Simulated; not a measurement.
This script for a single point of YCo3B2, space group P6/mmm with the DFT code, driven from Python holds a mistake.

The script, `run_scf.py`:
```python
"""SCF run for YCo3B2."""

from pathlib import Path

import dft
from ase import Atoms
import numpy as np


def main() -> None:
    atoms = Atoms(
        ["Y", "Co", "Co", "Co", "B", "B"],
        scaled_positions=[
            [0.0, 0.0, 0.0],
            [0.5, 0.0, 0.5],
            [0.5, 0.5, 0.5],
            [0.0, 0.5, 0.5],
            [1 / 3, 2 / 3, 0.0],
            [2 / 3, 1 / 3, 0.0],
        ],
        cell=[
            [5.033, 0.0, 0.0],
            [-2.5165, 4.358706, 0.0],
            [0.0, 0.0, 3.038],
        ],
        pbc=True,
    )
    atoms.set_initial_magnetic_moments([0.0, 2.5, 2.5, 2.5, 0.0, 0.0])
    structure = dft.Crystal.from_ase(atoms)

    # the calculation
    setup = (
        structure.calculation()
        .spin(dft.SpinTreatment.COLLINEAR)
        .kpoints(6, 6, 8)
        .basis(450)
        .functional("PBE")
        .occupations("Gaussian", width=0.1)
        .correlation("mp2")
        .electric_field_gradient()
        .density()
        .potential()
        .electron_localization_function()
        .output_files(volumetric_format="npy")
    )
    outcome = setup.run(threads=1, pin="off")
    report = outcome.report

    energy = report["free_energy_ev"]
    print("YCo3B2: {:.6f} eV = {:.6f} Ry = {:.6f} Ha".format(energy, energy / 13.605693, energy / 27.211386))
    print("Fermi level {:.4f} eV, {} k-points, {} symmetry operations".format(report["fermi_energy_ev"], report["n_kpoints"], report["n_symmetry_ops"]))

    for row in report["efg"]:
        print({k: round(v, 4) if isinstance(v, float) else v for k, v in row.items() if not isinstance(v, (list, dict))})

    folder = Path(outcome.write_results("fields"))
    for name in sorted(p.name for p in folder.glob("*.npy")):
        field = np.load(folder / name)
        print(f"{name:16s} {str(field.shape):16s} min {field.min():10.4f}  mean {field.mean():10.4f}  max {field.max():10.4f}")

    print("site moments (muB):", [round(m, 2) for m in report["site_moments_mub"]])
    print("electrons up, down:", [round(n, 3) for n in report["spin_occupation_sums"]])


if __name__ == "__main__":
    main()
```

Output of `python run_scf.py`:
```text
Traceback (most recent call last):
  File "run_scf.py", line 66, in <module>
    main()
    ~~~~^^
  File "run_scf.py", line 46, in main
    outcome = setup.run(threads=1, pin="off")
  ...
dft.RefusalError: invalid value for `correlation`: it needs basis.gaussian or hamiltonian.integrals
```
(Library frames cut from the traceback.)

Why does it end like this?

The fault: a wavefunction method is asked of a plane-wave crystal. Mended:

```diff
--- before
+++ after
@@ -38,3 +38,2 @@
         .occupations("Gaussian", width=0.1)
-        .correlation("mp2")
         .electric_field_gradient()
```

The mended script runs so:

Output of `python run_scf.py`:
```text
DeckWarning: Y: output.efg is read without spin–orbit coupling, which moves field gradients at and beside such atoms by some per cent and up to a factor of two; PAW files take it under magnetization.noncollinear and magnetization.spin_orbit
RunWarning: the starting moments were not kept: the SCF closed with an absolute magnetisation of 9.8e-6 μB, where they sum to 7.5 μB in size (3 sites). That is at most 0.1 of that sum. Measured as dr2_m measures the in/out step, that magnetisation stands [...]
YCo3B2: -19541.915361 eV = -1436.304300 Ry = -718.152150 Ha
Fermi level 15.8376 eV, 35 k-points, 24 symmetry operations
{'site': 1, 'element': 'Y', 'v_zz_1e21_v_m2': 12.6842, 'eta': 0.0, 'by_run_symmetry': 'allowed', 'electrostatic_potential_v': -5721.729, 'contact_density_e_per_a3': 443899.8815, 'all_electron_contact_spin_density_e_per_a3': -0.0, 'valence_contact_spin_density_e_per_a3': -0.0}
{'site': 2, 'element': 'Co', 'v_zz_1e21_v_m2': 2.4768, 'eta': 0.8663, 'by_run_symmetry': 'allowed', 'electrostatic_potential_v': -3390.8734, 'contact_density_e_per_a3': 114694.9098, 'all_electron_contact_spin_density_e_per_a3': -0.0, 'valence_contact_spin_density_e_per_a3': 0.0}
{'site': 3, 'element': 'Co', 'v_zz_1e21_v_m2': 2.4768, 'eta': 0.8663, 'by_run_symmetry': 'allowed', 'electrostatic_potential_v': -3390.8734, 'contact_density_e_per_a3': 114694.9098, 'all_electron_contact_spin_density_e_per_a3': -0.0, 'valence_contact_spin_density_e_per_a3': 0.0}
{'site': 4, 'element': 'Co', 'v_zz_1e21_v_m2': 2.4768, 'eta': 0.8663, 'by_run_symmetry': 'allowed', 'electrostatic_potential_v': -3390.8734, 'contact_density_e_per_a3': 114694.9098, 'all_electron_contact_spin_density_e_per_a3': -0.0, 'valence_contact_spin_density_e_per_a3': 0.0}
{'site': 5, 'element': 'B', 'v_zz_1e21_v_m2': -0.5257, 'eta': 0.0, 'by_run_symmetry': 'allowed', 'electrostatic_potential_v': -332.457, 'contact_density_e_per_a3': 487.4341, 'all_electron_contact_spin_density_e_per_a3': -0.0, 'valence_contact_spin_density_e_per_a3': -0.0}
{'site': 6, 'element': 'B', 'v_zz_1e21_v_m2': -0.5257, 'eta': 0.0, 'by_run_symmetry': 'allowed', 'electrostatic_potential_v': -332.457, 'contact_density_e_per_a3': 487.4341, 'all_electron_contact_spin_density_e_per_a3': -0.0, 'valence_contact_spin_density_e_per_a3': -0.0}
elf.npy          (36, 36, 24)     min     0.0004  mean     0.3475  max     0.9870
elf_dn.npy       (36, 36, 24)     min     0.0004  mean     0.3475  max     0.9870
elf_up.npy       (36, 36, 24)     min     0.0004  mean     0.3475  max     0.9870
rho.npy          (36, 36, 24)     min     0.1172  mean     1.0203  max    57.0451
rho_spin.npy     (36, 36, 24)     min    -0.0000  mean    -0.0000  max     0.0000
v_es.npy         (36, 36, 24)     min   -56.0174  mean     5.9757  max    18.0649
v_tot_dn.npy     (36, 36, 24)     min   -93.8838  mean    -6.5557  max     8.3965
v_tot_up.npy     (36, 36, 24)     min   -93.8838  mean    -6.5557  max     8.3965
site moments (muB): [-0.0, 0.0, 0.0, 0.0, -0.0, -0.0]
electrons up, down: [34.0, 34.0]
```
(Warnings from the package without file and line, shortened.)

What to keep in mind:
- Total energies depend on the potentials; only differences at equal settings carry meaning. A total without «per atom» is that of the cell as typed.
- The SCF didn't keep the moments it started from (some shrank, vanished or turned); what is printed is the state reached.
- For a metal this k-point mesh is coarse: on a finer one energies can move by several to tens of meV an atom and pressures by half a GPa or more, differences at one mesh by less.
- Only differences from the Fermi energy are physical; the zero of the scale is a convention.
- Grid values close to the nuclei reflect the PAW or pseudopotential construction, not the all-electron fields.
- The starting cell is as deposited in a crystallographic database; the results hold for this polymorph, which needn't be the stable one.
- Cost: of the order of 22 core-seconds.

(Lines on the test bed's own set-up are left out of the output.)
